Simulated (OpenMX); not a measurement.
The system is VO2.

```xyz
3
Lattice="2.5121 -1.5336 0.0000 2.5121 1.5336 0.0000 -1.5529 0.0000 4.8032" Properties=species:S:1:pos:R:3 pbc="T T T"
V     0.0000    0.0000    0.0000
O     0.0740    0.0000    3.8374
O     3.3972    0.0000    0.9658
```

The cell comes from a database or a generator and needn't be the stable form of this composition.

```yaml
Program: OpenMX 3.8.5
Task: single point
Functional: PBE
Potentials_or_basis: OpenMX 2013 PBE set, V6.0-s3p2d2, O6.0-s2p2d1, grid cutoff 400 Ry
k_mesh: 11 × 11 × 7
Occupations: fermi-dirac, width 0.05 eV
Spin: collinear spin, ferromagnetic start
Starting_moments: "[2.0, 0.0, 0.0] μB"
```

On this cell: pressure -6.2 GPa; largest force 0.292 eV/Å; net moment 1.00 μB per cell; site moments V +1.15; O -0.08 μB; band gap on the k mesh none (metal or under the smearing width).

The same run follows on a disturbed copy (atoms moved at random, drawn with an rms of 0.05 Å):

```
CELL_PARAMETERS angstrom
2.51207 -1.53360 0.00000
2.51207 1.53360 0.00000
-1.55291 0.00000 4.80323
ATOMIC_POSITIONS crystal
V 0.98061 0.00650 0.00618
O 0.25115 0.26963 0.79480
O 0.74762 0.73799 0.19751
```

Q: What changes?

A: The energy (extrapolated to zero smearing) moves by +10.8 meV/atom; pressure -5.0 GPa; largest force 1.123 eV/Å; net moment 1.00 μB per cell; site moments V +1.15; O -0.07, -0.08 μB; band gap on the k mesh none (metal or under the smearing width).

Forces on the atoms (eV/Å):
```
V    0.014  0.142 -1.114
O    0.522 -0.267  0.539
O   -0.541  0.120  0.568
```

Caveats: the basis of atomic orbitals isn't converged, which shifts pressures, moduli and gaps; semilocal functionals often make such compounds metallic where correlation or magnetic order opens a gap, which also shifts bond lengths.

Of two timed runs behind this (PBE single point; inputs of 3 atoms), the shorter took 3.8 min of wall time and the longer 4.2 min, on one thread of Arm Neoverse V1. Launch command: `openmx VO2.dat -nt 1 > VO2.std`. The hosts were shared, so the times are rough.
